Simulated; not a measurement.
The system is ZrSnTe.

```
CELL_PARAMETERS angstrom
4.09708 0.00000 0.00000
0.00000 4.09708 0.00000
0.00000 0.00000 8.78584
ATOMIC_POSITIONS crystal
Te 0.00000 0.50000 0.38059
Te 0.50000 0.00000 0.61941
Sn 0.50000 0.50000 0.00000
Sn 0.00000 0.00000 0.00000
Zr 0.00000 0.50000 0.73643
Zr 0.50000 0.00000 0.26357
```

The cell comes from a database or a generator and needn't be the stable form of this composition.

* Program: an electronic-structure code
* Task: relaxation of cell and atoms
* Functional: LDA
* Potentials or basis: built-in PAW
* Cutoff: 420 eV (not typed: the program's choice for these potentials)
* k mesh: 5 × 5 × 3
* Occupations: fermi-dirac, width 0.05 eV
* Spin: no spin polarisation

At the start: volume 24.58 Å³/atom.

How do energy, volume and symmetry change on relaxing?

It ends after 5 steps and the volume is 23.11 Å³/atom (-6.0 %); space group P4/nmm (No. 129, to 0.05 Å).

Step by step:
```csv
step,energy change (eV),largest force (eV/Å),volume (Å³)
1,0.0000,0.0780,147.48
2,-0.1541,0.0428,139.81
3,-0.1569,0.0638,138.43
4,-0.1576,0.0040,138.64
5,-0.1556,0.0040,138.64
```

Final structure:
```cif
data_structure
_symmetry_space_group_name_H-M 'P 1'
_symmetry_Int_Tables_number 1
_cell_length_a 4.0099
_cell_length_b 4.0099
_cell_length_c 8.6221
_cell_angle_alpha 90.000
_cell_angle_beta 90.000
_cell_angle_gamma 90.000
_cell_volume 138.64
loop_
_atom_site_label
_atom_site_type_symbol
_atom_site_fract_x
_atom_site_fract_y
_atom_site_fract_z
_atom_site_occupancy
Te1 Te 0.00000 0.50000 0.38250 1
Te2 Te 0.50000 0.00000 0.61750 1
Sn1 Sn 0.50000 0.50000 0.00000 1
Sn2 Sn 0.00000 0.00000 0.00000 1
Zr1 Zr 0.00000 0.50000 0.73505 1
Zr2 Zr 0.50000 0.00000 0.26495 1
```

Caveat: the plane-wave basis is chosen anew once the cell has moved, so the energies of steps on either side of that aren't comparable; the PAW data sets come from PBE, with cores solved anew for the run's functional, which leaves a small shift of forces and pressure.

The LDA cell relaxation behind this (6 atoms in its input) took 27 s on 2 threads of Arm Neoverse V1, with a peak memory of 0.48 GiB. The command was `dft run input.yaml --threads 2 --pin off --max-ram 5632MiB --backend cpu --events-out ev --progress --plain --runs-dir out`. The host was shared with other jobs. The program was a development build.
